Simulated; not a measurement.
# TiSi: equation of state with r2SCAN

TiSi:

```xyz
2
Lattice="1.8162 -2.1176 0.0000 1.8162 2.1176 0.0000 0.0000 0.0000 3.8039" Properties=species:S:1:pos:R:3 pbc="T T T"
Ti    1.8162    0.0000    0.0000
Si    0.0000    0.0000    1.9020
```

The cell comes from a database or a generator and needn't be the stable form of this composition.

* Program: an electronic-structure code
* Task: equation of state
* Functional: r2SCAN
* Potentials or basis: all-electron LAPW, scalar-relativistic
* Basis error allowed: 0.001 eV/atom
* k mesh: 10 × 10 × 7
* Occupations: fermi-dirac, width 0.05 eV
* Spin: no spin polarisation

```
Equilibrium volume                        : 14.44 Å³/atom
Bulk modulus at fixed shape and positions : 143 GPa
Pressure derivative of the bulk modulus   : 3.9
```

Energy against volume, from the lowest point:
```csv
volume (Å³/atom),energy (meV/atom)
13.752,15.39
14.045,4.68
14.337,0.00
14.630,0.81
14.922,6.58
15.215,16.86
15.508,31.19
```

All runs of the series together: 100 s on 1 thread of Arm Neoverse V2 (shared host).

Caveat: the cell was scaled at fixed shape and fractional positions, which overstates the stiffness of a crystal with free parameters, most of all of layers and chains.
